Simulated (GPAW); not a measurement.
The system is CaPd.

```
Pd Ca
1.0
     3.50569    0.00000    0.00000
     0.00000    3.50569    0.00000
     0.00000    0.00000    3.50569
Pd Ca
1 1
Direct
  0.50000 0.50000 0.50000
  0.00000 0.00000 0.00000
```

The cell comes from a database or a generator and needn't be the stable form of this composition.

```yaml
Program: GPAW 26.7.0
Task: single point
Functional: PBE
Potentials_or_basis: GPAW PAW data sets (gpaw-data 1.2.1)
Cutoff: 600 eV
Basis: pw
k_mesh: 8 × 8 × 8
Occupations: fermi-dirac, width 0.05 eV
Spin: no spin polarisation
```

On this cell: pressure 2.2 GPa; largest force zero by symmetry; band gap on the k mesh none (metal or under the smearing width).

The same run follows on a disturbed copy (atoms moved at random, drawn with an rms of 0.05 Å):

```
Pd Ca
1.0
     3.50569    0.00000    0.00000
     0.00000    3.50569    0.00000
     0.00000    0.00000    3.50569
Pd Ca
1 1
Direct
  0.50538 0.51228 0.50020
  0.00224 0.98638 0.01430
```

Question: What changes?

Answer: The energy (extrapolated to zero smearing) moves by +7.4 meV/atom; pressure 2.4 GPa; largest force 0.285 eV/Å; band gap on the k mesh none (metal or under the smearing width).

Forces on the atoms (eV/Å):
```
Pd  -0.031 -0.248  0.137
Ca   0.031  0.248 -0.137
```

Stress tensor (GPa, compression positive):
```
 2.48  0.03 -0.01
 0.03  2.30 -0.11
-0.01 -0.11  2.43
```

Time and hardware: of two timed runs behind this (PBE single point; inputs of 2 atoms), the shorter took 15 s of wall time and the longer 1.7 min, on one thread of Arm Neoverse V2. The hosts were shared, so the times are rough.
